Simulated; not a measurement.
SiO2:

```xyz
9
Lattice="4.9150 0.0000 0.0000 -2.4575 4.2565 0.0000 0.0000 0.0000 5.4313" Properties=species:S:1:pos:R:3 pbc="T T T"
Si    2.3047    0.0000    1.8104
Si   -1.1523    1.9959    3.6209
Si    1.3051    2.2606    0.0000
O     2.7648    2.4969    4.7892
O     3.2374    0.6137    2.9788
O     1.3702    1.1459    1.1683
O    -1.0873    3.1105    2.4525
O     0.7800    3.6428    0.6421
O     0.3073    1.7596    4.2630
```

The cell comes from a database or a generator and needn't be the stable form of this composition.

```yaml
Program: an electronic-structure code
Task: single point
Functional: PBE
Potentials_or_basis: all-electron LAPW, scalar-relativistic
Cutoff: 554 eV (chosen from the basis error)
Basis_error_allowed: 0.001 eV/atom
k_mesh: 6 × 6 × 5
Occupations: fermi-dirac, width 0.05 eV
Spin: no spin polarisation
```

On this cell: pressure 5.5 GPa; largest force 0.285 eV/Å; band gap on the k mesh 5.96 eV, indirect (least direct gap 6.26 eV).

The same run follows on a disturbed copy (atoms moved at random, drawn with an rms of 0.05 Å):

```
CELL_PARAMETERS angstrom
4.91497 0.00000 0.00000
-2.45748 4.25649 0.00000
0.00000 0.00000 5.43130
ATOMIC_POSITIONS crystal
Si 0.47258 0.00540 0.33255
Si 0.99837 0.47103 0.66430
Si 0.52779 0.53689 0.00276
O 0.85753 0.60656 0.88538
O 0.73066 0.14649 0.54703
O 0.40259 0.26428 0.21508
O 0.14973 0.72301 0.44494
O 0.58375 0.85276 0.12073
O 0.26534 0.40471 0.78643
```

**Question.** What changes?

**Answer.** The energy moves by +14.6 meV/atom; pressure 4.9 GPa; largest force 1.969 eV/Å; band gap on the k mesh 5.84 eV, indirect (least direct gap 6.14 eV).

Forces on the atoms (eV/Å):
```
Si  -0.554 -0.420 -0.158
Si   0.038  0.501  1.513
Si   0.438 -1.525 -0.424
O    1.428 -0.580 -1.226
O    0.184 -0.094  0.468
O   -0.046  0.391 -0.113
O   -0.425  0.183  0.052
O   -0.240  1.412  0.230
O   -0.823  0.132 -0.343
```

Stress tensor (GPa, compression positive):
```
3.76 0.53 0.80
0.53 7.01 0.81
0.80 0.81 4.02
```

Caveats: an odd mesh through Γ misses points on the zone boundary, where band edges often lie.

Run times: of two timed runs behind this (PBE single point; inputs of 9 atoms), the shorter needed 29 s of wall time and the longer 1.8 min, on 8 threads of Intel Xeon Platinum 8259CL (Skylake/Cascade Lake). Launch command: `dft run input.yaml --threads 8 --pin off --max-ram 24576MiB --backend cpu --events-out ev --progress --plain --runs-dir out`. The hosts were shared, and the program was a development build.
